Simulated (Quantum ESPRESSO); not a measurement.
# CoPd (R-3m) in Quantum ESPRESSO: reference runs

How does CoPd come out in PBEsol? The cell is run as given and disturbed.

Program: Quantum ESPRESSO 7.5. These are calculated values, not measurements. Logs are shortened: lines on timing, memory, paths and dates and some standing lists are left out, and cuts for length are marked.

**1. The crystal as given**

Symmetry: R-3m, No. 166, trigonal system. The conventional cell has a = 2.692 Å, b = 2.692 Å, c = 12.882 Å, α = 90.00°, β = 90.00°, γ = 120.00°. Around Pd (site symmetry -3m) lie 6 Co at 2.65 Å and 6 Pd at 2.69 Å. Co (site symmetry -3m) is surrounded by 6 Pd at 2.65 Å and 6 Co at 2.69 Å.

The cell comes from a database or a generator and needn't be the stable form of this composition.

**2. Single point, PBEsol, collinear spin, ferromagnetic start**

Input file pw.in:

```
&CONTROL
  calculation = 'scf'
  prefix = 'pwscf'
  outdir = './tmp'
  pseudo_dir = './pseudo'
  tprnfor = .true.
  tstress = .true.
  disk_io = 'low'
/
&SYSTEM
  ibrav = 0
  celldm(1) = 8
  nat = 2
  ntyp = 2
  ecutwfc = 56
  ecutrho = 448
  nbnd = 27
  occupations = 'smearing'
  smearing = 'fd'
  degauss = 0.00367493
  nspin = 2
  starting_magnetization(1) = 0
  starting_magnetization(2) = 0.1176
/
&ELECTRONS
  conv_thr = 4d-10
  electron_maxstep = 120
  mixing_beta = 0.3
/
ATOMIC_SPECIES
Pd   106.4200 pd_pbesol_v1.4.uspp.F.UPF
Co    58.9332 co_pbesol_v1.2.uspp.F.UPF
CELL_PARAMETERS alat
  0.3179306090826   0.1835573227383   1.0142914543156
 -0.3179306090826   0.1835573227383   1.0142914543156
  0.0000000000000  -0.3671146454767   1.0142914543156
ATOMIC_POSITIONS crystal
Pd     0.5000000000    0.5000000000    0.5000000000
Co     0.0000000000    0.0000000000    0.0000000000
K_POINTS automatic
11 11 11 0 0 0
```

Input file pp_density.in:

```
&INPUTPP
  prefix = 'pwscf'
  outdir = './tmp'
  filplot = 'density.dat'
  plot_num = 0
/
&PLOT
  nfile = 1
  filepp(1) = 'density.dat'
  iflag = 3
  output_format = 6
  fileout = 'density.cube'
/
```

Input file pp_potential.in:

```
&INPUTPP
  prefix = 'pwscf'
  outdir = './tmp'
  filplot = 'potential.dat'
  plot_num = 11
/
&PLOT
  nfile = 1
  filepp(1) = 'potential.dat'
  iflag = 3
  output_format = 6
  fileout = 'potential.cube'
/
```

Input file pp_spin.in:

```
&INPUTPP
  prefix = 'pwscf'
  outdir = './tmp'
  filplot = 'spin.dat'
  plot_num = 6
/
&PLOT
  nfile = 1
  filepp(1) = 'spin.dat'
  iflag = 3
  output_format = 6
  fileout = 'spin.cube'
/
```

Potentials or basis: GBRV 1.5 PBEsol.

Started as:

```bash
OMP_NUM_THREADS=1 mpirun -n 2 pw.x -nk 2 -in pw.in > pw.out
OMP_NUM_THREADS=1 mpirun -n 1 pp.x -in pp_density.in > pp_density.out
OMP_NUM_THREADS=1 mpirun -n 1 pp.x -in pp_potential.in > pp_potential.out
OMP_NUM_THREADS=1 mpirun -n 1 pp.x -in pp_spin.in > pp_spin.out
```

pw.out:

```text
This program is part of the open-source Quantum ESPRESSO suite
     for quantum simulation of materials; please cite
         "P. Giannozzi et al., J. Phys.:Condens. Matter 21 395502 (2009);
         "P. Giannozzi et al., J. Phys.:Condens. Matter 29 465901 (2017);
         "P. Giannozzi et al., J. Chem. Phys. 152 154105 (2020);
     in publications or presentations arising from this work. More details at

     Message from routine setup:
     using ibrav=0 with symmetry is DISCOURAGED, use correct ibrav instead

     K-points division:     npool     =       2
     Subspace diagonalization in iterative solution of the eigenvalue problem:
     a serial algorithm will be used

     G-vector sticks info
     --------------------
     sticks:   dense  smooth     PW     G-vecs:    dense   smooth      PW
     Sum        1487     751    257                29077    10269    2069

     Using Slab Decomposition

     bravais-lattice index     =            0
     lattice parameter (alat)  =       8.0000  a.u.
     unit-cell volume          =     181.8394 (a.u.)^3
     number of atoms/cell      =            2
     number of atomic types    =            2
     number of electrons       =        33.00
     number of Kohn-Sham states=           27
     kinetic-energy cutoff     =      56.0000  Ry
     charge density cutoff     =     448.0000  Ry
     scf convergence threshold =      4.0E-10
     mixing beta               =       0.3000
     number of iterations used =            8  plain     mixing
     Exchange-correlation= SLA  PW   PSX  PSC
                           (   1   4  10   8   0   0   0)

     celldm(1)=   8.000000  celldm(2)=   0.000000  celldm(3)=   0.000000
     celldm(4)=   0.000000  celldm(5)=   0.000000  celldm(6)=   0.000000

     crystal axes: (cart. coord. in units of alat)
               a(1) = (   0.317931   0.183557   1.014291 )
               a(2) = (  -0.317931   0.183557   1.014291 )
               a(3) = (   0.000000  -0.367115   1.014291 )

     reciprocal axes: (cart. coord. in units 2 pi/alat)
               b(1) = (  1.572670  0.907982  0.328637 )
               b(2) = ( -1.572670  0.907982  0.328637 )
               b(3) = (  0.000000 -1.815963  0.328637 )

     PseudoPot. # 1 for Pd read from file:
     pd_pbesol_v1.4.uspp.F.UPF
     Pseudo is Ultrasoft + core correction, Zval = 16.0
     Generated by new atomic code, or converted to UPF format
     Using radial grid of  887 points,  6 beta functions with:
                l(1) =   0
                l(2) =   0
                l(3) =   1
                l(4) =   1
                l(5) =   2
                l(6) =   2
     Q(r) pseudized with  8 coefficients,  rinner =    1.130   1.130   1.130
                                                       1.130   1.130

     PseudoPot. # 2 for Co read from file:
     co_pbesol_v1.2.uspp.F.UPF
     Pseudo is Ultrasoft + core correction, Zval = 17.0
     Generated by new atomic code, or converted to UPF format
     Using radial grid of  863 points,  6 beta functions with:
                l(1) =   0
                l(2) =   0
                l(3) =   1
                l(4) =   1
                l(5) =   2
                l(6) =   2
     Q(r) pseudized with  8 coefficients,  rinner =    1.200   1.200   1.200
                                                       1.200   1.200

     atomic species   valence    mass     pseudopotential
     Pd               16.00   106.42000     Pd( 1.00)
     Co               17.00    58.93320     Co( 1.00)

     Starting magnetic structure
     atomic species   magnetization
     Pd              0.000
     Co              0.118

     12 Sym. Ops., with inversion, found

   Cartesian axes

     site n.     atom                  positions (alat units)
         1        Pd     tau(   1) = (   0.0000000  -0.0000000   1.5214372  )
         2        Co     tau(   2) = (   0.0000000   0.0000000   0.0000000  )

     number of k points=   146  Fermi-Dirac smearing, width (Ry)=  0.0037

     Number of k-points >= 100: set verbosity='high' to print them.

     Dense  grid:    29077 G-vectors     FFT dimensions: (  60,  60,  60)

     Smooth grid:    10269 G-vectors     FFT dimensions: (  45,  45,  45)

     Check: negative core charge=   -0.000015
     Generating pointlists ...
     new r_m :   0.2583 (alat units)  2.0660 (a.u.) for type    1
     new r_m :   0.2583 (alat units)  2.0660 (a.u.) for type    2

     Initial potential from superposition of free atoms

     starting charge      31.5000, renormalised to      33.0000

     negative rho (up, down):  3.863E-02 3.865E-02
     Starting wfcs are   25 randomized atomic wfcs +    2 random wfcs

     Self-consistent Calculation

     iteration #  1     ecut=    56.00 Ry     beta= 0.30
     Davidson diagonalization with overlap
     ethr =  1.00E-02,  avg # of iterations =  4.8

     negative rho (up, down):  3.831E-02 3.831E-02

     total energy              =    -495.68390125 Ry
     estimated scf accuracy    <       6.65500964 Ry

     total magnetization       =     1.68 Bohr mag/cell
     absolute magnetization    =     1.74 Bohr mag/cell

     iteration #  2     ecut=    56.00 Ry     beta= 0.30
     Davidson diagonalization with overlap
     ethr =  1.00E-02,  avg # of iterations =  2.0

     negative rho (up, down):  3.840E-02 3.828E-02

     total energy              =    -496.74040912 Ry
     estimated scf accuracy    <       0.40979817 Ry

     total magnetization       =     1.87 Bohr mag/cell
     absolute magnetization    =     1.95 Bohr mag/cell

     iteration #  3     ecut=    56.00 Ry     beta= 0.30
     Davidson diagonalization with overlap
     ethr =  1.24E-03,  avg # of iterations =  1.9

     negative rho (up, down):  3.856E-02 3.844E-02

     total energy              =    -496.78721150 Ry
     estimated scf accuracy    <       2.05982947 Ry

     total magnetization       =     2.42 Bohr mag/cell
     absolute magnetization    =     2.52 Bohr mag/cell

     iteration #  4     ecut=    56.00 Ry     beta= 0.30
     Davidson diagonalization with overlap
     ethr =  1.24E-03,  avg # of iterations =  1.0

     negative rho (up, down):  3.866E-02 3.852E-02

     total energy              =    -496.89097759 Ry
     estimated scf accuracy    <       0.06128336 Ry

     total magnetization       =     2.21 Bohr mag/cell
     absolute magnetization    =     2.33 Bohr mag/cell

     iteration #  5     ecut=    56.00 Ry     beta= 0.30
     Davidson diagonalization with overlap
     ethr =  1.86E-04,  avg # of iterations =  1.2

     negative rho (up, down):  3.889E-02 3.861E-02

     total energy              =    -496.89598475 Ry
     estimated scf accuracy    <       0.00667536 Ry

     total magnetization       =     2.17 Bohr mag/cell
     absolute magnetization    =     2.30 Bohr mag/cell

     iteration #  6     ecut=    56.00 Ry     beta= 0.30
     Davidson diagonalization with overlap
     ethr =  2.02E-05,  avg # of iterations =  1.7

     negative rho (up, down):  3.896E-02 3.866E-02

     total energy              =    -496.89726874 Ry
     estimated scf accuracy    <       0.00451928 Ry

     total magnetization       =     2.20 Bohr mag/cell
     absolute magnetization    =     2.38 Bohr mag/cell

     iteration #  7     ecut=    56.00 Ry     beta= 0.30
     Davidson diagonalization with overlap
     ethr =  1.37E-05,  avg # of iterations =  1.1

     negative rho (up, down):  3.902E-02 3.868E-02

     total energy              =    -496.89738621 Ry
     estimated scf accuracy    <       0.00224470 Ry

     total magnetization       =     2.20 Bohr mag/cell
     absolute magnetization    =     2.40 Bohr mag/cell

     iteration #  8     ecut=    56.00 Ry     beta= 0.30
     Davidson diagonalization with overlap
     ethr =  6.80E-06,  avg # of iterations =  1.1

     negative rho (up, down):  3.905E-02 3.870E-02

     total energy              =    -496.89735865 Ry
     estimated scf accuracy    <       0.00080500 Ry

     total magnetization       =     2.20 Bohr mag/cell
     absolute magnetization    =     2.41 Bohr mag/cell

     iteration #  9     ecut=    56.00 Ry     beta= 0.30
     Davidson diagonalization with overlap
     ethr =  2.44E-06,  avg # of iterations =  1.3

     negative rho (up, down):  3.905E-02 3.870E-02

     total energy              =    -496.89740458 Ry
     estimated scf accuracy    <       0.00001981 Ry

     total magnetization       =     2.20 Bohr mag/cell
     absolute magnetization    =     2.42 Bohr mag/cell

     iteration # 10     ecut=    56.00 Ry     beta= 0.30
     Davidson diagonalization with overlap
     ethr =  6.00E-08,  avg # of iterations =  1.2

     negative rho (up, down):  3.905E-02 3.869E-02

     total energy              =    -496.89740595 Ry
     estimated scf accuracy    <       0.00000523 Ry

     total magnetization       =     2.20 Bohr mag/cell
     absolute magnetization    =     2.43 Bohr mag/cell

     iteration # 11     ecut=    56.00 Ry     beta= 0.30
     Davidson diagonalization with overlap
     ethr =  1.58E-08,  avg # of iterations =  1.0

     negative rho (up, down):  3.905E-02 3.869E-02

     total energy              =    -496.89740609 Ry
     estimated scf accuracy    <       0.00000066 Ry

     total magnetization       =     2.20 Bohr mag/cell
     absolute magnetization    =     2.43 Bohr mag/cell

     iteration # 12     ecut=    56.00 Ry     beta= 0.30
     Davidson diagonalization with overlap
     ethr =  2.00E-09,  avg # of iterations =  1.0

     negative rho (up, down):  3.904E-02 3.869E-02

     total energy              =    -496.89740619 Ry
     estimated scf accuracy    <       0.00000010 Ry

     total magnetization       =     2.20 Bohr mag/cell
     absolute magnetization    =     2.43 Bohr mag/cell

     iteration # 13     ecut=    56.00 Ry     beta= 0.30
     Davidson diagonalization with overlap
     ethr =  3.16E-10,  avg # of iterations =  1.0

     negative rho (up, down):  3.904E-02 3.869E-02

     total energy              =    -496.89740620 Ry
     estimated scf accuracy    <          1.5E-09 Ry

     total magnetization       =     2.20 Bohr mag/cell
     absolute magnetization    =     2.43 Bohr mag/cell

     iteration # 14     ecut=    56.00 Ry     beta= 0.30
     Davidson diagonalization with overlap
     ethr =  4.59E-12,  avg # of iterations =  1.9

     negative rho (up, down):  3.904E-02 3.869E-02

     Magnetic moment per site  (integrated on atomic sphere of radius R)
     atom   1 (R=0.258)  charge= 14.2327  magn=  0.2873
     atom   2 (R=0.258)  charge= 15.7507  magn=  2.0137

     End of self-consistent calculation

     Number of k-points >= 100: set verbosity='high' to print the bands.

     the Fermi energy is    17.6853 ev

!    total energy              =    -496.89740620 Ry
     estimated scf accuracy    <          1.6E-10 Ry
     smearing contrib. (-TS)   =      -0.00119711 Ry
     internal energy E=F+TS    =    -496.89620909 Ry

     The total energy is F=E-TS. E is the sum of the following terms:
     one-electron contribution =    -213.73716054 Ry
     hartree contribution      =     130.11760885 Ry
     xc contribution           =     -63.42943389 Ry
     ewald contribution        =    -349.84722351 Ry

     total magnetization       =     2.20 Bohr mag/cell
     absolute magnetization    =     2.43 Bohr mag/cell

     convergence has been achieved in  14 iterations

     negative rho (up, down):  3.904E-02 3.869E-02

     Forces acting on atoms (cartesian axes, Ry/au):

     atom    1 type  1   force =     0.00000000    0.00000000    0.00000000
     atom    2 type  2   force =     0.00000000    0.00000000    0.00000000

     Total force =     0.000000     Total SCF correction =     0.000000

     Computing stress (Cartesian axis) and pressure

     negative rho (up, down):  3.904E-02 3.869E-02
          total   stress  (Ry/bohr**3)                   (kbar)     P=      -95.86
  -0.00067612   0.00000000  -0.00000000          -99.46        0.00       -0.00
   0.00000000  -0.00067612  -0.00000000            0.00      -99.46       -0.00
   0.00000000  -0.00000000  -0.00060273            0.00       -0.00      -88.67

=------------------------------------------------------------------------------=
   JOB DONE.
=------------------------------------------------------------------------------=
```

Run time: 4.4 min. Hardware: 2 MPI ranks of Arm Neoverse V2, shared host; peak memory 0.42 GiB.

Results:

- Free energy: -6760.6336 eV
- Pressure: -9.6 GPa
- Band gap on the k mesh: none (metal or under the smearing width)
- Net moment: 2.20 μB per cell
- Absolute moment: 2.43 μB per cell
- Site moments: Pd +0.29; Co +2.01 μB
- Valence electrons inside the program's atomic spheres: Pd 14.23; Co 15.75

Levels at points of the mesh, in eV from the Fermi level:
Spin up:
```
           k point  band 15  band 16  band 17  band 18  band 19  band 20  band 21  band 22
(0.00, 0.00, 0.00)    -1.90    -1.90    -0.87    -0.87     0.21     6.21    17.62    19.44
```
Spin down:
| k point | band 11 | band 12 | band 13 | band 14 | band 15 | band 16 | band 17 | band 18 | band 19 | band 20 |
| --- | --- | --- | --- | --- | --- | --- | --- | --- | --- | --- |
| (0.00, 0.00, 0.00) | -3.09 | -1.86 | -1.86 | -1.40 | -0.21 | -0.21 | 0.25 | 0.74 | 0.74 | 6.85 |

**3. Single point, PBEsol, collinear spin, ferromagnetic start (atoms moved at random, drawn with an rms of 0.05 Å)**

Input file pw.in:

```
&CONTROL
  calculation = 'scf'
  prefix = 'pwscf'
  outdir = './tmp'
  pseudo_dir = './pseudo'
  tprnfor = .true.
  tstress = .true.
  disk_io = 'nowf'
/
&SYSTEM
  ibrav = 0
  nat = 2
  ntyp = 2
  ecutwfc = 56
  ecutrho = 448
  nbnd = 27
  occupations = 'smearing'
  smearing = 'fd'
  degauss = 0.00367493
  nspin = 2
  starting_magnetization(1) = 0
  starting_magnetization(2) = 0.1176
/
&ELECTRONS
  conv_thr = 4d-10
  electron_maxstep = 120
  mixing_beta = 0.3
/
ATOMIC_SPECIES
Pd   106.4200 pd_pbesol_v1.4.uspp.F.UPF
Co    58.9332 co_pbesol_v1.2.uspp.F.UPF
CELL_PARAMETERS angstrom
   1.3459330638    0.7770748167    4.2939193827
  -1.3459330638    0.7770748167    4.2939193827
   0.0000000000   -1.5541496334    4.2939193827
ATOMIC_POSITIONS crystal
Pd     0.4827920000    0.4983590000    0.5158090000
Co    -0.0175220000    0.0029530000    0.0074250000
K_POINTS automatic
11 11 11 0 0 0
```

Potentials or basis: GBRV 1.5 PBEsol.

Started as:

```bash
OMP_NUM_THREADS=1 mpirun -n 2 pw.x -nk 2 -in pw.in > pw.out
```

Run time: 19 min. Hardware: 2 MPI ranks of Arm Neoverse V2, shared host; peak memory 0.96 GiB.

The run converged. Its results:

| Property | Result |
| --- | --- |
| Free energy | -6760.6323 eV |
| Pressure | -9.5 GPa |
| Largest force | 0.124 eV/Å |
| Band gap on the k mesh | none (metal or under the smearing width) |
| Net moment | 2.20 μB per cell |
| Absolute moment | 2.43 μB per cell |
| Site moments | Pd +0.29; Co +2.01 μB |
| Valence electrons inside the program's atomic spheres | Pd 14.17; Co 15.70 |

Forces in eV/Å, atoms in the order of the input:
```
Pd  -0.011  0.027 -0.120
Co   0.011 -0.027  0.120
```

Stress tensor (GPa, compression positive):
```
-9.89 -0.01  0.02
-0.01 -9.92 -0.02
 0.02 -0.02 -8.79
```

Levels at points of the mesh, in eV from the Fermi level:
Spin up:
```
           k point  band 15  band 16  band 17  band 18  band 19  band 20  band 21  band 22
(0.00, 0.00, 0.00)    -1.90    -1.90    -0.87    -0.87     0.21     6.21    17.62    19.45
```
Spin down:
| k point | band 12 | band 13 | band 14 | band 15 | band 16 | band 17 | band 18 | band 19 |
| --- | --- | --- | --- | --- | --- | --- | --- | --- |
| (0.00, 0.00, 0.00) | -1.86 | -1.86 | -1.40 | -0.21 | -0.21 | 0.25 | 0.74 | 0.74 |
